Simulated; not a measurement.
## Compressing BaVO3: a fit and a missing row

BaVO3, Pm-3m, a = 3.936 Å. The structure is a Materials Project entry; whether it is the stable form wasn't checked. The program: r2SCAN, PAW, 500 eV, Γ-centred 10×10×10 mesh on 5 atoms, Gaussian smearing 0.10 eV; collinear spin, largest moment 0.9 μB. Symmetry fixes shape and atoms, so the cell is only scaled; pressure is positive in compression.

```
V (Å³/atom) P (GPa)
     11.460        ?
     11.826     6.07
     12.191     0.01
     12.557    -5.13
     12.923    -9.47
```

**Question.** Take V0 = 12.191 Å³/atom, count pressures from its P0 = 0.01 GPa, fit the third-order Birch–Murnaghan form to the other rows, and predict the missing pressure.

**Answer.** With the Eulerian strain f = ½[(V0/V)^(2/3) − 1] and y = (P − P0)/[3f(1 + 2f)^(5/2)], the form is the line y = B0 + 1.5 B0 (B0′ − 4) f. Rows (f, y): 0.01024, 187.5; -0.00976, 184.4; -0.01906, 182.7. Means f = -0.006193, y = 184.87; Σ(Δf)² = 0.0004483, ΣΔfΔy = 0.07282; the slope is their ratio. y = 185.9 + 162.4 f GPa, so B0 = 185.9 GPa and B0′ = 4 + 2 × (162.4)/(3 × 185.9) = 4.58. At V = 11.460, f = 0.02104, y = 189.32 and P = 13.26 GPa. The run gave 13.22 GPa, so the fit is 0.04 GPa too high, a small miss on the scale of the series. The form still works here, 33 % of the fitted range beyond its end.

The state reached may not be the lowest one. The cell holds one magnetic atom, so it can only be ferromagnetic; an antiferromagnetic order may lie lower.

Symmetry holds off the tilts and polar distortions that many cubic perovskites undergo.

Cost: 5 runs of about 4.7 core-minutes in all, on Arm Neoverse V2 (shared hosts).